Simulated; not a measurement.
# BaAl2Si2: gradients before and after relaxing the atoms

Start: a measured structure from the Crystallography Open Database (COD).

```
CELL_PARAMETERS angstrom
10.08070 0.00000 0.00000
0.00000 4.22740 0.00000
0.00000 0.00000 10.87420
ATOMIC_POSITIONS crystal
Ba 0.74789 0.25000 0.67450
Ba 0.75211 0.75000 0.17450
Ba 0.24789 0.25000 0.82550
Ba 0.25211 0.75000 0.32550
Al 0.54178 0.25000 0.38114
Al 0.95822 0.75000 0.88114
Al 0.04178 0.25000 0.11886
Al 0.45822 0.75000 0.61886
Al 0.89843 0.75000 0.45227
Al 0.60157 0.25000 0.95227
Al 0.39843 0.75000 0.04773
Al 0.10157 0.25000 0.54773
Si 0.64553 0.75000 0.45889
Si 0.85447 0.25000 0.95889
Si 0.14553 0.75000 0.04111
Si 0.35447 0.25000 0.54111
Si 0.02374 0.75000 0.65611
Si 0.47626 0.25000 0.15611
Si 0.52374 0.75000 0.84389
Si 0.97626 0.25000 0.34389
```

Sites (sets of like atoms) are named by element and the number of their first atom in this list.

Method: Kohn–Sham DFT, PBE, plane waves and PAW, scalar-relativistic, 420 eV cutoff, Γ-centred 4×8×3 k-points, Fermi–Dirac smearing 0.05 eV.

The largest force at the start is 0.088 eV/Å. Relaxing the ions at fixed cell moves them by 0.018 Å at most (atom 10, Al) and 0.011 Å rms. End positions:

```
CELL_PARAMETERS angstrom
10.08070 0.00000 0.00000
0.00000 4.22740 0.00000
0.00000 0.00000 10.87420
ATOMIC_POSITIONS crystal
Ba 0.74782 0.25000 0.67512
Ba 0.75218 0.75000 0.17512
Ba 0.24782 0.25000 0.82488
Ba 0.25218 0.75000 0.32488
Al 0.54172 0.25000 0.38156
Al 0.95828 0.75000 0.88156
Al 0.04172 0.25000 0.11844
Al 0.45828 0.75000 0.61844
Al 0.89999 0.75000 0.45297
Al 0.60001 0.25000 0.95297
Al 0.39999 0.75000 0.04703
Al 0.10001 0.25000 0.54703
Si 0.64648 0.75000 0.45926
Si 0.85352 0.25000 0.95926
Si 0.14648 0.75000 0.04074
Si 0.35352 0.25000 0.54074
Si 0.02448 0.75000 0.65675
Si 0.47552 0.25000 0.15675
Si 0.52448 0.75000 0.84325
Si 0.97552 0.25000 0.34325
```

```tsv
site	atom	moved (Å)	first shell before	first shell after	V_zz before (10²¹ V/m²)	η before
Ba	1	0.007	7 Si at 3.27–3.60 Å, 9 Al at 3.36–3.82 Å; also 2 Ba at 4.23 Å	7 Si at 3.27–3.59 Å, 9 Al at 3.37–3.81 Å; also 2 Ba at 4.23 Å	-2.87	0.93
Al5	5	0.005	4 Si at 2.51–2.57 Å	4 Si at 2.51–2.57 Å	-0.93	0.77
Al9	9	0.018	4 Si at 2.54–2.55 Å; also 2 Al at 3.12 Å	4 Si at 2.54–2.56 Å; also 2 Al at 3.10 Å	-0.54	0.28
Si13	13	0.010	4 Al at 2.51–2.57 Å	4 Al at 2.51–2.57 Å	0.85	0.42
Si17	17	0.010	4 Al at 2.53–2.55 Å	4 Al at 2.53–2.55 Å	-0.22	0.29
```

(1) How do the gradients change?

Answers

(1) 

| site | atom | V_zz after | η after | change of V_zz |
| --- | --- | --- | --- | --- |
| Ba | 1 | -2.88 | 0.90 | -0.01 |
| Al5 | 5 | -0.90 | 0.75 | +0.03 |
| Al9 | 9 | -0.56 | 0.24 | -0.02 |
| Si13 | 13 | 0.88 | 0.37 | +0.03 |
| Si17 | 17 | -0.27 | 0.33 | -0.05 |

The largest change of V_zz is on Si17, from -0.22 to -0.27. The whole tensor moves most on Ba, by 0.14 along its most changed direction.

With no gap above 0.1 eV, as in a metal, the gradients can converge slowly in k. Without spin–orbit coupling (the program notes it for Ba) the gradients can shift by some per cent, and by up to a factor of two, as the program warns. Semilocal functionals make gaps too small and can close them, so the real compound need not be a metal.

Cost: of two timed runs behind this (inputs of 20 atoms), the shorter took 64 s of wall time and the longer 2.9 min, on one thread of Intel Xeon Platinum 8488C (Sapphire Rapids). Launch command: `dft run input.yaml --threads 1 --pin off --max-ram 2560MiB --backend cpu --events-out ev --progress --plain --runs-dir out`. The hosts were shared, so the times are rough. The program was a development build.
